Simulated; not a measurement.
In$_{3}$GaN$_{4}$ (P3m1), ideal shear of a crystal plane

These are results of DFT r2SCAN, scalar-relativistic, plane waves, PAW, not measurements. The runs took a 500 eV cutoff, a Γ-centred 11×11×3 mesh and Gaussian smearing (0.03 eV). No spin polarisation. Energies are free energies at this smearing, counted from the undisturbed cell; pressure is positive in compression.

The starting cell (relaxed at this level; it needn't be the usual structure):

```
In Ga N
1.0
    -3.45510    0.00000    0.00000
    -1.72755   -2.99221    0.00000
     0.00000    0.00000   11.24860
In Ga N
3 1 4
Direct
  0.00000 0.00000 0.35670
  0.33333 0.33333 0.61618
  0.33333 0.33333 0.09702
  0.00000 0.00000 0.85366
  0.00000 0.00000 0.68232
  0.00000 0.00000 0.16483
  0.33333 0.33333 0.90298
  0.33333 0.33333 0.42430
```

The cut lies on the cell's a–b face, a (0 0 1) plane (indices in the standard cell, whose axes needn't be the Cartesian ones shown) of area 10.34 Å², between layers 2.18 Å apart. Vector c is tilted by f times 1·a + 1·b (length 5.984 Å) with the atoms' Cartesian places fixed: one unrelaxed fault a cell. The traction is dγ/du, the slope of γ against the slip u in Å.

```csv
f,γ (mJ/m²),traction (GPa)
0.0000,0,0.0
0.0833,209,8.6
0.1667,838,15.7
0.2500,1594,12.5
0.3333,1914,0.0
0.4167,1717,-5.8
0.5000,1513,-1.4
0.5833,1580,3.3
0.6667,1705,0.0
0.7500,1458,-10.1
0.8333,800,-14.4
0.9167,205,-8.3
```

Read off the first barrier and the stress needed to climb it, and compare with Frenkel's sinusoid.

The first sampled maximum lies at f = 0.333, a slip of 1.99 Å, with γ ≈ 1914 mJ/m², which stands in for the unstable fault energy γ_us, and the steepest sampled slope before it is 15.7 GPa. A sinusoid γ = γ_us sin²(πu/λ) with its maximum there has λ = 3.99 Å and a largest slope πγ_us/λ = 15.1 GPa (1 mJ/m² per Å = 0.01 GPa). The stand-in is too high: a rotation axis of order three or more passes through this point, so the curvature is the same in every direction of the plane and the point is a peak of the γ-surface, which slip goes round.

Is there a metastable fault on this line?

The samples dip to a local minimum of 1513 mJ/m² at f = 0.500. It lies off the rotation axes, between two maxima that lie on them, so it is most likely the pass between two peaks of the γ-surface: a saddle for slip across the line, a better estimate of γ_us, and no metastable fault.

The cut is rigid; relaxing the faces lowers these energies and usually the stresses.

Cost: 12 runs of about 11 core-minutes in all, on Intel Xeon 6975P-C (Granite Rapids) (shared hosts).